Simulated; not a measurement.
# AlFe: the effect of target pressure

AlFe:

```xyz
2
Lattice="2.9100 0.0000 0.0000 0.0000 2.9100 0.0000 0.0000 0.0000 2.9100" Properties=species:S:1:pos:R:3 pbc="T T T"
Fe    1.4550    1.4550    1.4550
Al    0.0000    0.0000    0.0000
```

Alike in all runs:

- Program: an electronic-structure code
- Task: relaxation of cell and atoms
- Functional: PBEsol
- Potentials or basis: all-electron LAPW, scalar-relativistic
- Basis error allowed: 0.001 eV/atom
- k mesh: 9 × 9 × 9
- Occupations: fermi-dirac, width 0.05 eV
- Spin: collinear spin, ferromagnetic start
- Starting moments: [3.0, 0.0] μB

Each run relaxes the cell or the atoms first.

**Question.** One run gave: relaxed volume 11.21 Å³/atom; moment 0.58 μB. Which target pressure did it use?
A. 0 GPa
B. 10 GPa
C. 5 GPa
D. 30 GPa
E. 20 GPa

**Answer.** C.

| target pressure | relaxed volume (Å³/atom) | moment (μB) |
| --- | --- | --- |
| 0 GPa | 11.50 | 0.60 |
| 5 GPa | 11.21 | 0.58 |
| 10 GPa | 10.96 | 0.55 |
| 20 GPa | 10.52 | 0.47 |
| 30 GPa | 10.16 | 0.39 |

Caveats: the volume moved by over 15 % (some runs).

Timing: 5 timed runs behind this (PBEsol cell relaxation; inputs of 2 atoms) needed 97 s to 2.3 min of wall time each (median 1.8 min), on 2 threads of Intel Xeon at 2.5 GHz (Skylake/Cascade Lake). The hosts were shared, and the program was a development build.
